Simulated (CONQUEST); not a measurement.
TaRu under changes of volume

One of the cells (16.185 Å³/atom); the others are scaled copies at fixed shape and fractional positions:

```
Ta Ru
1.0
     3.18700    0.00000    0.00000
     0.00000    3.18700    0.00000
     0.00000    0.00000    3.18700
Ta Ru
1 1
Direct
  0.50000 0.50000 0.50000
  0.00000 0.00000 0.00000
```

| Item | Value |
| --- | --- |
| Program | CONQUEST 1.3 |
| Functional | PBE |
| Potentials or basis | PseudoDojo NC PBE, DZP, grid of 32 × 32 × 32 points |
| k mesh | 8 × 8 × 8 |
| Occupations | fermi-dirac, width 0.05 eV |
| Spin | no spin polarisation |

```tsv
volume (Å³/atom)	energy over the lowest point (meV/atom)	pressure (GPa)
15.214	45.25	16.8
15.538	?	?
15.861	2.94	4.0
16.185	0.00	-1.0
16.509	6.47	-5.3
16.833	22.54	-9.8
17.156	46.39	-13.5
```

Problem. What does the run at 15.538 Å³/atom give?

Solution. Energy over the lowest point 17.88 meV/atom; pressure 10.7 GPa.

Worked out: A Birch-Murnaghan fit of order 3 (a polynomial in V^(-2/3)) to the other rows has its minimum at 16.12 Å³/atom with B0 = V·E''(V) = 255 GPa and B' = 4.8. It gives 17.72 meV/atom at 15.538 Å³/atom, against the run's 17.88, and -dE/dV = 10.3 GPa, against 10.7.

Energies are extrapolated to zero smearing.

Caveats: the basis of atomic orbitals isn't converged, which shifts pressures, moduli and gaps.

Run times: 7 timed runs behind this (PBE equation of state) needed 63 to 66 s of wall time each (median 64 s), on one thread of AMD EPYC 9B45 (Zen 5). Launch command: `OMP_NUM_THREADS=1 Conquest`. The hosts were shared, so the times are rough.
